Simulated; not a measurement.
# LiMnO2: energy against volume

Aim, for LiMnO2: follow energy and moments against volume.

Program: an electronic-structure code. Level of theory: DFT PBE, scalar-relativistic, plane waves, PAW. These are calculated values, not measurements.

## (1) The system as given

Symmetry: R-3m, No. 166, trigonal system. The conventional cell has a = 3.022 Å, b = 3.022 Å, c = 14.650 Å, α = 90.00°, β = 90.00°, γ = 120.00°. Li (site symmetry -3m) has 6 O at 2.20 Å as nearest neighbours. Mn (site symmetry -3m) has 6 O at 2.07 Å as nearest neighbours. O (site symmetry 3m) is surrounded by 3 Mn at 2.07 Å and 3 Li at 2.20 Å.

As a file:

```
CELL_PARAMETERS angstrom
1.51112 0.87244 4.88338
-1.51112 0.87244 4.88338
0.00000 -1.74489 4.88338
ATOMIC_POSITIONS crystal
Li 0.50000 0.50000 0.50000
Mn 0.00000 0.00000 0.00000
O 0.25758 0.25758 0.25758
O 0.74242 0.74242 0.74242
```

The structure comes from the Materials Project (structure only); it is used as listed.

## (2) The base run, which the others are set against

The input, input.yaml:

```yaml
crystal:
  lattice:
    - [1.5111172702, 0.8724439627, 4.8833847127]
    - [-1.5111172702, 0.8724439627, 4.8833847127]
    - [0.0, -1.7448879254, 4.8833847127]
  atoms:
    - { symbol: Li, position: [0.5, 0.5, 0.5] }
    - { symbol: Mn, position: [0.0, 0.0, 0.0], spin: 3.73 }
    - { symbol: O, position: [0.25758, 0.25758, 0.25758] }
    - { symbol: O, position: [0.74242, 0.74242, 0.74242] }
basis:
  ecutwfc: 420
kpoints:
  mp_grid: { grid: [18, 18, 18] }
hamiltonian:
  xc: pbe
scf:
  occupations: { method: gaussian, width: 0.1 }
output:
  forces: true
  stress: true
  eigenvalues: true
  populations: true
magnetization:
  spin_polarized: true
```

It was run beforehand and gave: -1310.1172 eV/atom at zero smearing, pressure -5.69 GPa, largest force 0.386 eV/Å, no gap on the mesh, site moments Mn +3.39, O +0.07 (×2) μB, in 12 SCF cycles and 40 s.

## (3) V/V0 = 0.8, start: ferromagnetic

The input, input.yaml:

```yaml
crystal:
  lattice:
    - [1.4027970095, 0.8099052311, 4.5333327905]
    - [-1.4027970095, 0.8099052311, 4.5333327905]
    - [0.0, -1.6198104621, 4.5333327905]
  atoms:
    - { symbol: Li, position: [0.5, 0.5, 0.5] }
    - { symbol: Mn, position: [0.0, 0.0, 0.0], spin: 4.0 }
    - { symbol: O, position: [0.25758, 0.25758, 0.25758] }
    - { symbol: O, position: [0.74242, 0.74242, 0.74242] }
basis:
  ecutwfc: 420
kpoints:
  mp_grid: { grid: [18, 18, 18] }
hamiltonian:
  xc: pbe
scf:
  occupations: { method: gaussian, width: 0.1 }
  lower_state_search: "off"
output:
  forces: true
  stress: true
  eigenvalues: true
  populations: true
magnetization:
  spin_polarized: true
```

Launch:

```
dft run input.yaml --threads 1 --pin off --max-ram 2560MiB --backend cpu --events-out ev --progress --plain --runs-dir out
```

What it wrote:

```text
Warning: RAYON_NUM_THREADS=1 ignored (pool sized by the plan → 1); use --threads N
basis.fft_grid_basis auto: the FFT boxes are laid along the combinations [[1, 0, -1], [0, 1, -1], [0, 0, 1]] of the cell's own vectors, 2.806, 2.806 and 4.814 Å long. The dense box has 20×20×36 points. Along the cell's own vectors, as sized, it would have 36×36×36, 3.24 times as many. Of the 12 symmetry operations that the crystal satisfies within crystal.symmetry.tolerance (time reversal apart; of a slab, those that keep its plane) the dense box along the cell's own vectors carries 12, and the one as laid loses 8 of those. basis.fft_grid_basis: typed keeps the cell's own vectors: state it where this run's energies or levels are differenced outside the engine with another run's, or held beside a run that keeps those vectors.
Engine: dft, x86_64-unknown-linux-gnu
Pseudopotentials: kind: paw
Pseudopotential: Li, paw, valence charge 3, recommended cutoff 420 eV (normal), Li.paw
Pseudopotential: Mn, paw, valence charge 15, recommended cutoff 420 eV (normal), Mn.paw
Pseudopotential: O, paw, valence charge 6, recommended cutoff 420 eV (normal), O.paw
Functional definition: PBE
  parameter kappa = 0.804
  parameter beta = 0.06672455060314922
  exchange = pbe_x(kappa = kappa, mu = beta*pi^2/3)
  correlation = pbe_c(beta = beta)
Crystal: 4 atoms, lattice volume = 30.903 Å³
Basis set: ecut = 420 eV, 609 PW (Γ), FFT grids on a1−a3, a2−a3, a3, exchange–correlation on 40×40×72 points (8 copies of the dense FFT grid, shifted against one another)
Bands: 21, of which v1, the nominal top of the filled ones, is band 15 counted from 1 (14 counted from 0)
Symmetry: 12 space group operations
Space group: R-3m (ITA 166), of the structure as read, at distance tolerance 3.1e-5 Å
Magnetic group: BNS 166.97 (UNI 1327), of the structure as read, at distance tolerance 3.1e-5 Å
k-points: 580 of 5832
Non-local potential: Li, projectors of the file, l = 0: 3, l = 1: 2, l = 2: 1
Non-local potential: Mn, projectors of the file, l = 0: 3, l = 1: 2, l = 2: 3, l = 3: 1
Non-local potential: O, projectors of the file, l = 0: 2, l = 1: 2, l = 2: 1
PAW form: soft (Blöchl's): semilocal exchange-correlation on the pseudo side does not see the compensation charge
PAW one-centre angular grid: Li, 110 points (default); XC on 64 Gauss nodes
PAW one-centre angular grid: Mn, 590 points (default); XC on 64 Gauss nodes
PAW one-centre angular grid: O, 110 points (default); XC on 64 Gauss nodes
Initial density: superposition of atomic densities (chi_scale 0.1, normalization cell, long waves kept (reshape's long-wave potential 0.09 eV rms))
Starting moments: Σ|m| = 4 μB on 1 of 4 sites
Initial wavefunctions: pseudopotential atomic-orbital guess
Functional: x = pbe(κ = 0.804, μ = 0.2195149727645171), c = pbe(β = 0.06672455060314922)
SCF iter   1: F=—  HF=-5243.051152 eV  |F-HF|=—  |Δ(HF+E_count)|=         —  Δρ=2.36e-1 (↑9.16e-2 ↓2.36e-1)  dr2=2.81e1  dr2_m=2.45e0  M=2.010 μB ∫|m|=2.275 μB  β_m=0.30  ethr=3.10e-3  ⟨swp⟩=4.1  Hψ=90687  notcnv=0
preconditioner: auto → none  [metal: Δε(μ)=0.002 eV  Ē_g=13.293 eV  σ=0.100 eV  W_gap=0.01  n_scr=8 (ndim 8)  ℏωp=29.9 eV  f_vac=0.000  D(μ)=1.42/eV (n_scr^D=16)  sad-step TF]
SCF iter   2: F=—  HF=-5239.946373 eV  |F-HF|=—  |Δ(HF+E_count)|=    3.10e0  Δρ=6.69e-2 (↑6.69e-2 ↓4.68e-2)  dr2=8.78e-1  dr2_m=6.35e-1  M=2.937 μB ∫|m|=2.977 μB  β_m=0.30  ethr=3.10e-3  ⟨swp⟩=3.1  Hψ=61816  notcnv=0  defer=1423
Mixer restart at iter 2: flushing history
spin-set hold released at iteration 2 (the charge has settled, or the pull on large starting moments outlasts its swing): the magnetisation degrees of freedom join the quasi-Newton model from the next iteration; the mixer history was flushed
SCF iter   3: F=—  HF=-5239.948376 eV  |F-HF|=—  |Δ(HF+E_count)|=   2.00e-3  Δρ=6.91e-2 (↑5.95e-2 ↓6.91e-2)  dr2=3.31e-1  dr2_m=1.06e0  M=2.406 μB ∫|m|=2.572 μB  β_m=0.62  ethr=2.93e-3  ⟨swp⟩=3.4  Hψ=50079  notcnv=0  defer=1424
SCF iter   4: F=—  HF=-5240.353137 eV  |F-HF|=—  |Δ(HF+E_count)|=   4.05e-1  Δρ=7.66e-2 (↑7.66e-2 ↓3.38e-2)  dr2=6.31e-1  dr2_m=7.90e-1  M=2.070 μB ∫|m|=2.214 μB  β_m=0.81  ethr=1.10e-3  ⟨swp⟩=3.2  Hψ=52902  notcnv=0  defer=1292
SCF iter   5: F=—  HF=-5240.791979 eV  |F-HF|=—  |Δ(HF+E_count)|=   4.39e-1  Δρ=4.81e-2 (↑2.65e-2 ↓4.81e-2)  dr2=1.79e0  dr2_m=3.64e-2  M=2.000 μB ∫|m|=2.044 μB  β_m=0.74  ethr=1.10e-3  ⟨swp⟩=3.1  Hψ=59899  notcnv=0  defer=1385
SCF iter   6: F=—  HF=-5240.515735 eV  |F-HF|=—  |Δ(HF+E_count)|=   2.76e-1  Δρ=1.32e-2 (↑4.85e-3 ↓1.32e-2)  dr2=3.39e-2  dr2_m=1.84e-2  M=2.000 μB ∫|m|=2.022 μB  β_m=0.69  ethr=1.10e-3  ⟨swp⟩=3.3  Hψ=58428  notcnv=0  defer=1551
SCF iter   7: F=—  HF=-5240.513429 eV  |F-HF|=—  |Δ(HF+E_count)|=   2.31e-3  Δρ=2.76e-3 (↑2.76e-3 ↓1.60e-3)  dr2=1.01e-3  dr2_m=1.21e-3  M=2.000 μB ∫|m|=2.029 μB  β_m=0.79  ethr=1.13e-4  ⟨swp⟩=2.4  Hψ=45249  notcnv=0  defer=1551
SCF iter   8: F=—  HF=-5240.514186 eV  |F-HF|=—  |Δ(HF+E_count)|=   7.57e-4  Δρ=1.08e-3 (↑5.37e-4 ↓1.08e-3)  dr2=4.68e-4  dr2_m=1.02e-4  M=2.000 μB ∫|m|=2.028 μB  β_m=0.80  ethr=3.36e-6  ⟨swp⟩=2.1  Hψ=34006  notcnv=0  defer=1551
SCF iter   9: F=—  HF=-5240.514198 eV  |F-HF|=—  |Δ(HF+E_count)|=   1.22e-5  Δρ=6.15e-4 (↑6.15e-4 ↓3.16e-4)  dr2=1.20e-4  dr2_m=3.33e-5  M=2.000 μB ∫|m|=2.028 μB  β_m=0.87  ethr=1.56e-6  ⟨swp⟩=2.5  Hψ=35840  notcnv=0  defer=1551
SCF iter  10: F=—  HF=-5240.514192 eV  |F-HF|=—  |Δ(HF+E_count)|=   6.51e-6  Δρ=1.15e-4 (↑6.24e-5 ↓1.15e-4)  dr2=5.49e-6  dr2_m=5.94e-7  M=2.000 μB ∫|m|=2.029 μB  β_m=0.94  ethr=4.00e-7  ⟨swp⟩=2.4  Hψ=30607  notcnv=0  defer=1551
SCF iter  11: F=—  HF=-5240.514202 eV  |F-HF|=—  |Δ(HF+E_count)|=   1.02e-5  Δρ=4.90e-5 (↑4.90e-5 ↓4.72e-5)  dr2=1.81e-6  dr2_m=1.49e-7  M=2.000 μB ∫|m|=2.029 μB  β_m=0.97  ethr=1.83e-8  ⟨swp⟩=2.2  Hψ=33110  notcnv=0  defer=1551
iter 12 met the thresholds in force, and the SCF goes on: an eigenvalue changes by 0.97 meV, over its tolerance of 0.50 meV (output.eigenvalues, Limitations)
SCF iter  12: F=-5240.514202 eV  HF=-5240.514202 eV  |F-HF|=8.03e-8  |Δ(HF+E_count)|=   1.35e-7  Δρ=1.17e-5 (↑1.17e-5 ↓8.38e-6)  dr2=7.05e-8  dr2_m=2.13e-9  M=2.000 μB ∫|m|=2.029 μB  β_m=0.81  ethr=3.33e-10  ⟨swp⟩=7.7  Hψ=117076  notcnv=0
SCF iter  13: F=-5240.514202 eV  HF=-5240.514202 eV  |F-HF|=1.78e-10  |Δ(HF+E_count)|=   2.83e-8  Δρ=1.55e-6 (↑1.22e-6 ↓1.55e-6)  dr2=2.28e-10  dr2_m=4.03e-10  M=2.000 μB ∫|m|=2.029 μB  ethr=2.35e-10  ⟨swp⟩=2.9  Hψ=87729  notcnv=0
SCF 1 converged in 13 iterations: F = -5240.514202 eV  dr2 = 2.28e-10
SCF converged after 13 iterations
an eigenvalue changed by more than its tolerance at an iteration that met the thresholds in force, so the SCF went on 1 time: the last check found none over its tolerance
Magnetization: 2.0000 μB (16.0000 up, 14.0000 down)
Absolute magnetization: 2.0287 μB (∫|ρ↑−ρ↓|, with the PAW one-centre terms)
Spin contamination: 0.0174 ħ² per cell (⟨S²⟩ above its minimum at these occupations)
Per-site moments (μB) at R_I (Å): [(-0.0012610086506550091, 0.8405818160449265), (1.6760989027380446, 0.7918701298250479), (0.041242029549484686, 0.7918701298250479), (0.04124202954948436, 0.7918701298250479)]
Free energy (F): -5240.514202 eV
Harris-Foulkes:  -5240.514202 eV  (|F-HF|=1.78e-10)
Internal energy: -5240.508058 eV  (E = F + TS)
E sigma→0 (E₀):  -5240.511130 eV
Entropy (-TS):   -0.006143 eV (-1.536 meV/atom)
Fermi energy:    13.397030 eV
--- Per-component energies (eV) ---
  E_band       = -305.917077
  E_kinetic    = 684.115241
  E_local      = -2997.397256  (includes V_loc(G=0)·N_el)
  E_nonlocal   = 304.798502
  E_hartree    = 1216.867937
  E_xc         = -274.828455
  E_vxc        = -351.639009  (∫ρ·V_xc dr)
  E_paw        = -1636.009108  (= ΣΔE_a)
  E_vpaw       = -379.535572  (= ΣTr[D̂ρ^β])
  E_aug_tail   = 0.005064  (compensation charges beyond the density's cutoff)
  E_ewald      = -2538.059982
  E_smearing   = -0.006143  (= −TS)
  E_closure    = 0.000000  (closes the sum)
  Σ components = -5240.514202   (vs F -5240.514202, Δ=0.00e0)
--- Forces (eV/Å), atoms counted from 1 ---
  atom   1  Li    -0.00000000    -0.00000000     0.00000000
  atom   2  Mn     0.00000000     0.00000000     0.00000000
  atom   3  O     -0.00000000    -0.00000000    -1.02910130
  atom   4  O      0.00000000     0.00000000     1.02910130
  max |Σ_I F_I| component: 9.24e-30 eV/Å
--- Stress (GPa, compression-positive) ---
       15.477644       0.000000       0.000000
        0.000000      15.477644       0.000000
        0.000000       0.000000      24.538281
  P = ⅓ Tr σ = 18.4979 GPa (184.979 kbar)
--- Band table (eV; the first three rows and the last of 1160) ---
  k-point 0 ↑: bands = ["-67.9246", "-36.6893", "-36.6893", "-36.5263", "-32.4956", "-8.2719", "-6.4309", "4.6169", "6.5176", "6.5176", "9.7746", "9.7959", "9.7959", "10.9667", "10.9667", "12.0113", "14.9138", "14.9138", "18.3848", "19.8605", "26.3386"]
  k-point 1 ↑: bands = ["-67.9238", "-36.6957", "-36.6908", "-36.5251", "-32.4943", "-8.2329", "-6.4319", "4.6662", "6.4494", "6.5411", "9.5310", "9.6533", "9.8066", "11.0657", "11.0940", "12.0261", "14.8039", "14.8952", "18.5176", "20.0654", "26.2185"]
  k-point 2 ↑: bands = ["-67.9217", "-36.7140", "-36.6948", "-36.5218", "-32.4907", "-8.1187", "-6.4351", "4.8102", "6.2801", "6.6068", "8.9292", "9.3531", "9.8468", "11.2049", "11.3487", "12.0694", "14.5659", "14.8478", "18.8894", "20.5967", "25.9168"]
  k-point 579 ↓: bands = ["-65.8510", "-34.6779", "-34.5777", "-34.5777", "-32.4934", "-7.9732", "-6.6487", "6.3400", "7.0691", "7.0691", "8.0856", "9.7574", "9.7574", "12.8651", "12.8651", "14.0703", "15.8772", "15.8772", "19.6976", "20.8775", "24.7636"]
--- Löwdin populations: 4 sites ---
  site symbol       q [e]    m [muB]
     0     Li      2.2607     0.0015
     1     Mn     13.9625     1.8931
     2      O      6.8148     0.0541
     3      O      6.8148     0.0541
  spilling = 0.004904 (of n_electrons = 30.000000)
```

Wall time 37 s (1 thread of Intel Xeon 6975P-C (Granite Rapids), shared host); peak memory 0.83 GiB.

Result: -1310.1278 eV/atom at zero smearing, pressure 18.50 GPa, largest force 1.029 eV/Å and no gap on the mesh. Site moments in spheres: Mn +1.68 μB; cell moment 2.00 μB.

(Continued in part 2 of 4.)
